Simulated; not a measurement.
H2S on a (111) slab of Ge (Fd-3m (No. 227)), 4 planes, outer planes Ge (top) and Ge (bottom), 1 a cell of 56.3 Å², relaxed and still whole (its atoms last):

```xyz
19
Lattice="8.0601 0.0000 0.0000 -4.0301 6.9803 0.0000 0.0000 0.0000 24.1396" Properties=species:S:1:pos:R:3 pbc="T T T"
Ge    4.0301    2.3268    8.0000
Ge    2.0150    5.8169    8.0000
Ge    0.0000    2.3268    8.0000
Ge   -2.0150    5.8169    8.0000
Ge    2.0150    3.4901    8.8226
Ge    4.0301    0.0000    8.8226
Ge   -2.0150    3.4901    8.8226
Ge    0.0000    0.0000    8.8226
Ge   -0.7580    2.7693   10.9292
Ge    0.9751   -0.7177   11.0706
Ge    3.1647    2.9539   11.0087
Ge    5.2279   -0.6898   11.0510
Ge    5.2657    3.9345   11.9368
Ge    7.1181    0.5620   12.0816
Ge    1.1025    4.0059   12.0339
Ge    3.0889    0.5181   11.4879
S     2.5285    1.1107   14.2055
H     1.8083    2.2018   13.7812
H     3.6626    1.8576   14.2702
```

Theory: DFT PBE+D3(BJ), scalar-relativistic, plane waves, PAW. Cutoff 420 eV; k points 3×3×1 on the computed 19-atom cell (Γ-centred); Gaussian smearing, width 0.10 eV; no spin polarisation. A dipole correction removes the field between periodic images along c.

It binds with 0.64 eV a molecule against the clean slab and the free molecule (no zero-point or thermal terms); its shortest contact is H–Ge 2.61 Å. Take first-order desorption with no barrier to adsorption, no reaction on the face and an assumed prefactor of 10^13 s⁻¹.

Q: How long does a molecule stay at 473 K?

A: τ = ν⁻¹·exp(E/k_BT) with k_BT = 0.0408 eV: E/k_BT = 15.7, so τ ≈ 7×10^-7 s. At about one hit a site a second (10⁻⁶ mbar) the coverage is near τ × 1 s⁻¹, so a layer needs roughly 2×10^0 mbar.

Q: Where does its peak lie in a desorption experiment heated at 2 K/s?

A: The peak obeys E/(k_B·T_p²) = (ν/β)·exp(−E/k_BT_p). Solving gives T_p ≈ 238 K (E/k_BT_p = 31.3). An error of 0.1 eV in E moves it by about 37 K, and larger molecules have larger prefactors, which lowers it.

Q: Is this physisorption or chemisorption?

A: The tightest contact, S–Ge 2.84 Å, is 1.26 times the sum of covalent radii, and deformation and lateral interaction add up to -0.22 eV; under 0.01 e cross the plane between them. It lies between the two: closer or more distorted than a van der Waals contact, longer than a covalent bond.

The clean reference is an ideal cut relaxed in this small cell. Real faces with dangling bonds reconstruct or are passivated, and a lower clean face would weaken the binding, shorten τ and lower T_p.

The molecule may also break up before it leaves, which wasn't tried.

Wall times, where recorded: PBE+D3(BJ) cell relaxation (2 atoms), 4.9 s on 4 threads; PBE+D3(BJ) single point (3 runs, 3 to 19 atoms), 2.1 to 16 s each on 4 threads; PBE+D3(BJ) relaxation (5 runs, 3 to 19 atoms), 29 s to 14 min each on 1 to 4 threads. They ran on various Arm Neoverse and Intel Xeon processors (where recorded). Launch command of the longest: `dft run input.yaml --threads 4 --pin off --max-ram 10240MiB --backend cpu --events-out ev --progress --plain --runs-dir out`. Each time covers all that its run computed. Some hosts were shared with other jobs. The program was a development build.
